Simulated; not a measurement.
Li$_{2}$O: computed properties

Computed with DFT PBE, scalar-relativistic, plane waves, PAW.

Plane waves to 420 eV, a k mesh through Γ of 8×8×8 on the computed 3-atom cell and Gaussian smearing (0.02 eV); no spin polarisation.

The structure is relaxed at this level of theory with its symmetry kept.

```cif
data_structure
_symmetry_space_group_name_H-M 'P 1'
_symmetry_Int_Tables_number 1
_cell_length_a 3.2711
_cell_length_b 3.2711
_cell_length_c 3.2711
_cell_angle_alpha 60.000
_cell_angle_beta 60.000
_cell_angle_gamma 60.000
_cell_volume 24.75
loop_
_atom_site_label
_atom_site_type_symbol
_atom_site_fract_x
_atom_site_fract_y
_atom_site_fract_z
_atom_site_occupancy
Li1 Li 0.25000 0.25000 0.25000 1
Li2 Li 0.75000 0.75000 0.75000 1
O1 O 0.00000 0.00000 0.00000 1
```

| Property | Result |
| --- | --- |
| Space group | Fm-3m (No. 225) |
| Volume per atom | 8.25 Å³ |
| Formation energy from the elements' standard states (uncorrected) | -1.841 eV/atom |
| Kohn–Sham band gap | 4.98 eV |
| Löwdin character of the top 1 eV of the valence band | O 2p 96 % |
| Bader charges (e) | Li (2 in the cell) 0.86, O (1 in the cell) -1.71 |

Time and hardware: 3 timed runs behind this took 3.3 to 39 s of wall time each, on one thread of Arm Neoverse V1 (where recorded). For example: PBE single point, 17 s. Some hosts were shared with other jobs. The program was a development build.
